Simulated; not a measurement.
Runs of the program on Ta. The structure is cubic, space group Im-3m (No. 229). The conventional cell has a = 3.303 Å, b = 3.303 Å, c = 3.303 Å, α = 90.00°, β = 90.00°, γ = 90.00°. Ta (site symmetry m-3m) has 8 Ta at 2.86 Å as nearest neighbours.

```tsv
task	level	potentials or basis	spin	cell	k mesh	cutoff (eV)	smearing	basis error allowed	mesh quality	gap on the mesh (eV)	pressure (GPa)	relaxed volume (Å³/atom)
relaxation of cell and atoms	revPBE	all-electron LAPW, scalar-relativistic	off	relaxed	11 × 11 × 11	-	fermi-dirac 0.05 eV	0.001 eV/atom	not flagged	-	0.0	(a)
single point	PBE	all-electron LAPW, scalar-relativistic	off	as given	7 × 7 × 7	229	fermi-dirac 0.03 eV	0.003 eV/atom	coarse	none	(b)	-
band structure	PBEsol	all-electron LAPW, relativistic spinors	SOC, no magnetisation	as given	8 × 8 × 8	263	fermi-dirac 0.05 eV	0.001 eV/atom	coarse	-	-5.9	-
single point	PBE	all-electron LAPW, scalar-relativistic	off	as given	11 × 11 × 11	262	gaussian 0.028 eV	0.001 eV/atom	not flagged	none	2.1	-
relaxation of cell and atoms	RPBE+D3(BJ)	all-electron LAPW, scalar-relativistic	off	relaxed	11 × 11 × 11	-	fermi-dirac 0.05 eV	0.001 eV/atom	not flagged	-	0.0	15.12
relaxation of cell and atoms	PBE+D3(BJ)	all-electron LAPW, scalar-relativistic	off	relaxed	11 × 11 × 11	-	fermi-dirac 0.05 eV	0.001 eV/atom	not flagged	-	0.0	17.69
single point	PBE	all-electron LAPW, scalar-relativistic	off	as given	11 × 11 × 11	262	gaussian 0.027 eV	0.001 eV/atom	not flagged	none	2.1	-
```

Question: Fill in the values left out.

Answer: (a) 18.48; (b) 3.7.

Caveats: some runs use coarse meshes; the k mesh is thin for a metal, which can move the energy by tens of meV per atom (some runs); the volume moved by over 15 % (some runs); the volume moved by -16 % from the deposited cell, more than functionals usually miss (some runs).

A k mesh can miss the band edges, and rows without SOC leave out spin-orbit coupling on Ta.

A gap of «none» marks a metal or a gap under the smearing width.

The runs don't all hold the same shells in valence.

Wall times: PBE single point (3 runs), 2.3 to 9.8 s each; revPBE cell relaxation, 28 s; RPBE+D3(BJ) cell relaxation, 32 s; PBE+D3(BJ) cell relaxation, 38 s; PBEsol band structure with spin-orbit coupling, 86 s. They ran on one thread of Arm Neoverse N1 or Arm Neoverse V1. Launch command: `dft run input.yaml --threads 1 --pin off --max-ram 3072MiB --backend cpu --events-out ev --progress --plain --runs-dir out`. The times give a sense of scale, and aren't a controlled comparison. The hosts were shared, and the program was a development build.
